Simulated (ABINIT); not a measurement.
# TaAu in ABINIT: work function with PBE

Aim: the work function of TaAu with PBE.

Everything below comes from runs of ABINIT 10.8.3 (patched build). Logs are shortened: lines on timing, memory, paths and dates and some standing lists are left out, and cuts for length are marked. The log counts tension as positive stress, the text compression.

### 1 Starting point

The cell holds a slab with vacuum, 6 atoms: a = 2.914 Å, b = 2.914 Å, c = 25.247 Å, α = 90.00°, β = 90.00°, γ = 90.00°.

### 2 Work function, PBE

File run.abi:

```
# Pseudopotentials
pp_dirpath "./"
pseudos "Ta.GGA_PBE-JTH.xml, Au.GGA_PBE-JTH.xml"

# Structure
acell 2.91364294 2.91364294 25.2466412 Angstrom
rprim
     1.0000000000     0.0000000000     0.0000000000
     0.0000000000     1.0000000000     0.0000000000
     0.0000000000     0.0000000000     1.0000000000
ntypat 2
znucl 73 79
natom 6
typat 1 2 1 2 1 2
xred
     0.5000000000     0.5000000000     0.2970692196
     0.0000000000     0.0000000000     0.3782415318
     0.5000000000     0.5000000000     0.4594138439
     0.0000000000     0.0000000000     0.5405861561
     0.5000000000     0.5000000000     0.6217584682
     0.0000000000     0.0000000000     0.7029307804
chkprim 0
chksymtnons 0
tolsym 1.0e-6

# Plane-wave basis
ecut 20.0
pawecutdg 40.0
pawxcdev 0

# k points
kptopt 1
ngkpt 9 9 1
nshiftk 1
shiftk 0.0 0.0 0.0

# Exchange and correlation
ixc 11

# Bands and occupations
nband 44
occopt 3
tsmear 0.05 eV

# SCF cycle
nstep 120
tolvrs 1.0e-9

# Output
iomode 3
prtwf 0
prteig 0
prtebands 0
enunit 2
prtvol 2
prtden 1
prtvha 1
prtvclmb 1
prtpot 1
```

Potentials or basis: JTH PAW PBE v2.0.

Run with:

```console
mpirun --bind-to none -np 4 abinit run.abi > log 2>&1
```

run.abo:

```text
.Version 10.8.3 of ABINIT
 Symmetries : space group P4 m m (# 99); Bravais tP (primitive tetrag.)
================================================================================
 Values of the parameters that define the memory need of the present run
     intxc =       0    ionmov =       0      iscf =      17    lmnmax =      18
     lnmax =       6     mgfft =     200  mpssoang =       3    mqgrid =   13584
     natom =       6  nloc_mem =       2    nspden =       1   nspinor =       1
    nsppol =       1      nsym =       8    n1xccc =       1    ntypat =       2
    occopt =       3   xclevel =       2
       mpw =        6225          nfft =      115200          nkpt =          15
Pmy_natom=         2
 PAW method is used; the additional fine FFT grid is defined by:
   mgfftf=       288    nfftf =    294912
================================================================================
================================================================================

--------------------------------------------------------------------------------
------------- Echo of variables that govern the present computation ------------
--------------------------------------------------------------------------------
 -outvars: echo values of preprocessed input variables --------
            acell      5.5059871853E+00  5.5059871853E+00  4.7709237467E+01 Bohr
              amu      1.80947900E+02  1.96966540E+02
          chkprim           0
      chksymtnons           0
             ecut      2.00000000E+01 Hartree
           enunit           2
              ixc          11
         kptrlatt        9    0    0      0    9    0      0    0    1
          kptrlen      4.95538847E+01
            natom           6
            nband          44
            ngfft          24      24     200
          ngfftdg          32      32     288
             nkpt          15
            nstep         120
             nsym           8
           ntypat           2
           occopt           3
        pawecutdg      4.00000000E+01 Hartree
         pawxcdev           0
        prtebands           0
           prteig           0
           prtpot           1
         prtvclmb           1
           prtvha           1
           prtvol           2
            prtwf           0
          spgroup          99
           tolsym      1.00000000E-06
           tolvrs      1.00000000E-09
           tsmear      1.83746611E-03 Hartree
            typat      1  2  1  2  1  2
           useylm           1
           xangst      1.4568214700E+00  1.4568214700E+00  7.4999999988E+00
                       0.0000000000E+00  0.0000000000E+00  9.5493282403E+00
                       1.4568214700E+00  1.4568214700E+00  1.1598656479E+01
                       0.0000000000E+00  0.0000000000E+00  1.3647984721E+01
                       1.4568214700E+00  1.4568214700E+00  1.5697312960E+01
                       0.0000000000E+00  0.0000000000E+00  1.7746641201E+01
[... 617 lines left out ...]
   2.40675    2.82999    3.30421    3.56411
 kpt#  15, nband= 44, wtk=  0.04938, kpt=  0.4444  0.4444  0.0000 (reduced coord)
 -68.18038  -68.12735  -68.11462  -34.85778  -34.85595  -34.79047  -34.78863  -34.76991
 -34.74906  -34.73816  -34.73633  -34.71604   -6.99163   -6.63652   -6.31636   -6.29925
  -6.16234   -5.94928   -5.92397   -5.73700   -5.38938   -5.07339   -5.04901   -4.23460
  -2.92410   -2.75242   -2.75205   -2.19232   -2.07401   -1.69696   -1.42663   -1.38126
  -0.83943   -0.41077    0.70369    1.24956    1.77926    2.13029    2.37972    2.63029
   2.94072    4.07114    4.13477    4.48018
 Total charge density [el/Bohr^3]
)     Maximum=    1.0936E+00  at reduced coord.    0.5000    0.5000    0.6215
)Next maximum=    1.0920E+00  at reduced coord.    0.5000    0.5000    0.4583
)     Minimum=    0.0000E+00  at reduced coord.    0.4375    0.0000    0.0000
)Next minimum=    0.0000E+00  at reduced coord.    0.4688    0.0000    0.0000
   Integrated=    7.2000E+01

--- !EnergyTerms
iteration_state     : {dtset: 1, }
comment             : Components of total free energy in Hartree
kinetic             :  4.46974971598822E+01
hartree             :  1.15874137316518E+03
xc                  : -3.35034573505614E+01
Ewald energy        :  8.99663348988857E+02
psp_core            :  1.67427313321166E+01
local_psp           : -2.32464233036912E+03
PAW spherical_terms : -4.10049256774225E+01
internal            : -2.79305762751064E+02
'-kT*entropy'       : -1.75665470857858E-03
total_energy        : -2.79307519405773E+02
total_energy_eV     : -7.60034479195731E+03
...

--- !EnergyTermsDC
iteration_state     : {dtset: 1, }
comment             : '"Double-counting" decomposition of free energy'
band_energy         : -4.50429447961517E+01
Ewald energy        :  8.99663348988857E+02
psp_core            :  1.67427313321166E+01
xc_dc               : -1.16951034990714E+03
PAW spherical_terms :  1.88414352157222E+01
internal            : -2.79305779166592E+02
'-kT*entropy'       : -1.75665470857858E-03
total_energy_dc     : -2.79307535821301E+02
total_energy_dc_eV  : -7.60034523864660E+03
...

--- !EnergyTermsWithPAWCore
iteration_state     : {dtset: 1, }
comment             : 'Components of total free energy, including PAW core contributions'
Total energy        : -1.03850643640935E+05
Total energy DC     : -1.03850643657351E+05
Total energy (eV)   : -2.82591997600721E+06
Total energy DC (eV): -2.82591997645390E+06
...

 Cartesian components of stress tensor (hartree/bohr^3)
  sigma(1 1)=  6.41777722E-05  sigma(3 2)=  0.00000000E+00
  sigma(2 2)=  6.41777722E-05  sigma(3 1)=  0.00000000E+00
  sigma(3 3)= -3.78571260E-06  sigma(2 1)=  0.00000000E+00

-Cartesian components of stress tensor (GPa)         [Pressure= -1.2217E+00 GPa]
- sigma(1 1)=  1.88817525E+00  sigma(3 2)=  0.00000000E+00
- sigma(2 2)=  1.88817525E+00  sigma(3 1)=  0.00000000E+00
- sigma(3 3)= -1.11379510E-01  sigma(2 1)=  0.00000000E+00

== END DATASET(S) ==============================================================
================================================================================

 -outvars: echo values of variables after computation  --------
            acell      5.5059871853E+00  5.5059871853E+00  4.7709237467E+01 Bohr
           etotal     -2.7930753582E+02
            fcart     -0.0000000000E+00 -0.0000000000E+00 -2.3508883864E-03
                      -0.0000000000E+00 -0.0000000000E+00 -4.6987401587E-04
                      -0.0000000000E+00 -0.0000000000E+00 -7.2674836863E-04
                      -0.0000000000E+00 -0.0000000000E+00 -5.0754763987E-04
                      -0.0000000000E+00 -0.0000000000E+00  1.3956353970E-02
                      -0.0000000000E+00 -0.0000000000E+00 -9.9012955590E-03
           strten      6.4177772241E-05  6.4177772241E-05 -3.7857125983E-06
                       0.0000000000E+00  0.0000000000E+00  0.0000000000E+00
           xangst      1.4568214700E+00  1.4568214700E+00  7.4999999988E+00
                       0.0000000000E+00  0.0000000000E+00  9.5493282403E+00
                       1.4568214700E+00  1.4568214700E+00  1.1598656479E+01
                       0.0000000000E+00  0.0000000000E+00  1.3647984721E+01
                       1.4568214700E+00  1.4568214700E+00  1.5697312960E+01
                       0.0000000000E+00  0.0000000000E+00  1.7746641201E+01
             xred      5.0000000000E-01  5.0000000000E-01  2.9706921960E-01
                       0.0000000000E+00  0.0000000000E+00  3.7824153180E-01
                       5.0000000000E-01  5.0000000000E-01  4.5941384390E-01
                       0.0000000000E+00  0.0000000000E+00  5.4058615610E-01
                       5.0000000000E-01  5.0000000000E-01  6.2175846820E-01
                       0.0000000000E+00  0.0000000000E+00  7.0293078040E-01
 Calculation completed.
```

Run time: 5.2 min. Hardware: 4 MPI ranks of Arm Neoverse V1, shared host; peak memory 0.8 GiB.

What came out:

* Free energy: -7600.3452 eV
* Largest force: 0.718 eV/Å
* Band gap on the k mesh: none (metal or under the smearing width)
* Valence electrons inside the program's atomic spheres: Ta 10.42, 10.47, 10.48; Au 9.64, 9.65, 9.49
* Work function: 4.70 eV

Forces on the atoms (eV/Å):
```
Ta   0.000  0.000 -0.121
Au   0.000  0.000 -0.024
Ta   0.000  0.000 -0.037
Au   0.000  0.000 -0.026
Ta   0.000  0.000  0.718
Au   0.000  0.000 -0.509
```

Levels at points of the mesh, in eV from the Fermi level:
```csv
k point,band 32,band 33,band 34,band 35,band 36,band 37,band 38,band 39,band 40,band 41
"(0.00, 0.00, 0.00)",-2.61,-2.28,-2.02,-1.79,-1.17,-0.25,0.38,0.90,1.28,2.05
```

Caveat: the slab has no dipole correction, so unlike faces share one vacuum level. Spin-orbit coupling is left out, which matters for the levels of Au, Ta.
